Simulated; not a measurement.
TaNi3: single point with PBEsol

Crystal: TaNi3.

```xyz
4
Lattice="0.0000 2.5511 3.7045 2.5464 0.0000 3.7045 2.5464 2.5511 0.0000" Properties=species:S:1:pos:R:3 pbc="T T T"
Ta    0.0000    0.0000    0.0000
Ni    3.8196    3.8267    5.5568
Ni    1.2732    1.2756    1.8523
Ni    2.5464    2.5511    3.7045
```

The cell comes from a database or a generator and needn't be the stable form of this composition.

```yaml
Program: an electronic-structure code
Task: single point
Functional: PBEsol
Potentials_or_basis: built-in PAW
Cutoff: "420 eV (not typed: the program's choice for these potentials)"
k_mesh: 8 × 8 × 8
Occupations: fermi-dirac, width 0.05 eV
Spin: collinear spin, ferromagnetic start
Starting_moments: "[0.0, 1.0, 1.0, 1.0] μB"
```

```json
{
 "Pressure": "-2.6 GPa",
 "Band gap on the k mesh": "none (metal or under the smearing width)",
 "Net moment": "0.00 μB per cell",
 "Absolute moment": "0.00 μB per cell"
}
```

Stress tensor (GPa, compression positive):
```
-2.43  0.00  0.00
 0.00 -2.89  0.00
 0.00  0.00 -2.53
```

Levels at points of the mesh, in eV from the Fermi level:
Spin up:
```tsv
k point	band 30	band 31	band 32	band 33	band 34	band 35	band 36	band 37
(0.00, 0.00, 0.00)	-1.21	-0.86	-0.27	1.19	1.20	1.38	1.39	2.12
(0.00, 0.00, -0.50)	-1.39	-1.34	-0.89	-0.73	-0.41	0.36	2.02	2.48
(0.00, -0.50, -0.50)	-1.26	-1.13	-0.68	-0.28	0.22	0.96	1.08	1.53
(-0.50, 0.00, -0.50)	-1.25	-1.13	-0.68	-0.26	0.25	0.97	1.05	1.52
(-0.50, -0.50, 0.00)	-0.89	-0.78	-0.72	-0.27	1.76	2.61	2.67	2.68
```
Spin down:
```
             k point  band 31  band 32  band 33  band 34  band 35  band 36
  (0.00, 0.00, 0.00)    -0.86    -0.27     1.19     1.20     1.38     1.39
 (0.00, 0.00, -0.50)    -1.34    -0.89    -0.73    -0.41     0.36     2.02
(0.00, -0.50, -0.50)    -1.13    -0.68    -0.28     0.22     0.96     1.08
(-0.50, 0.00, -0.50)    -1.13    -0.68    -0.26     0.25     0.97     1.05
(-0.50, -0.50, 0.00)    -0.78    -0.72    -0.27     1.76     2.61     2.67
```

It took 17 s on 2 threads of Arm Neoverse V2, with other jobs on the host, peak memory 0.6 GiB.

Caveat: the PAW data sets come from PBE, with cores solved anew for the run's functional, which leaves a small shift of forces and pressure; the starting moments weren't kept. The run has no spin-orbit coupling, so splittings on Ta are missing.
